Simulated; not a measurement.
Crystal: BaMg2As2.

```xyz
5
Lattice="4.4930 0.0000 0.0000 -2.2465 3.8910 0.0000 0.0000 0.0000 7.7701" Properties=species:S:1:pos:R:3 pbc="T T T"
Ba    0.0000    0.0000    0.0000
As    0.0000    2.5940    2.1386
As    2.2465    1.2970    5.6315
Mg    0.0000    2.5940    4.8387
Mg    2.2465    1.2970    2.9314
```

The cell comes from a database or a generator and needn't be the stable form of this composition.

* Program: an electronic-structure code
* Task: single point
* Functional: PBE
* Potentials or basis: built-in PAW
* Cutoff: 420 eV (not typed: the program's choice for these potentials)
* k mesh: 7 × 7 × 4
* Occupations: fermi-dirac, width 0.05 eV
* Spin: no spin polarisation

On this cell: pressure 0.5 GPa; largest force 0.182 eV/Å; band gap on the k mesh 1.15 eV, indirect (least direct gap 1.42 eV).

The same run follows on a disturbed copy (atoms moved at random, drawn with an rms of 0.05 Å):

```
Ba As Mg
1.0
     4.49298    0.00000    0.00000
    -2.24649    3.89104    0.00000
     0.00000    0.00000    7.77006
Ba As Mg
1 2 2
Direct
  0.99394 0.99171 0.00139
  0.32627 0.65926 0.27778
  0.66281 0.33580 0.71944
  0.34111 0.66254 0.63001
  0.66431 0.32340 0.37670
```

Q: What changes?

A: The energy moves by +7.8 meV/atom; pressure 0.6 GPa; largest force 0.621 eV/Å; band gap on the k mesh 1.08 eV, indirect (least direct gap 1.41 eV).

Forces on the atoms (eV/Å):
```
Ba   0.000  0.039  0.044
As   0.103 -0.021 -0.253
As   0.282 -0.163  0.529
Mg  -0.304  0.093 -0.265
Mg  -0.082  0.052 -0.055
```

Stress tensor (GPa, compression positive):
```
 0.68 -0.17  0.07
-0.17  0.55 -0.04
 0.07 -0.04  0.66
```

Caveats: odd divisions of the mesh miss points on the zone boundary, where band edges often lie, so the gap on the mesh can be too wide; spin-orbit coupling is left out, which moves the levels of the heavy elements.

A k mesh can miss the band edges.

Of two timed runs behind this (PBE single point; inputs of 5 atoms), the shorter took 4.3 s of wall time and the longer 28 s, on 2 threads of Arm Neoverse V2. Launch command: `dft run input.yaml --threads 2 --pin off --max-ram 5120MiB --backend cpu --events-out ev --progress --plain --runs-dir out`. The hosts were shared, and the program was a development build.
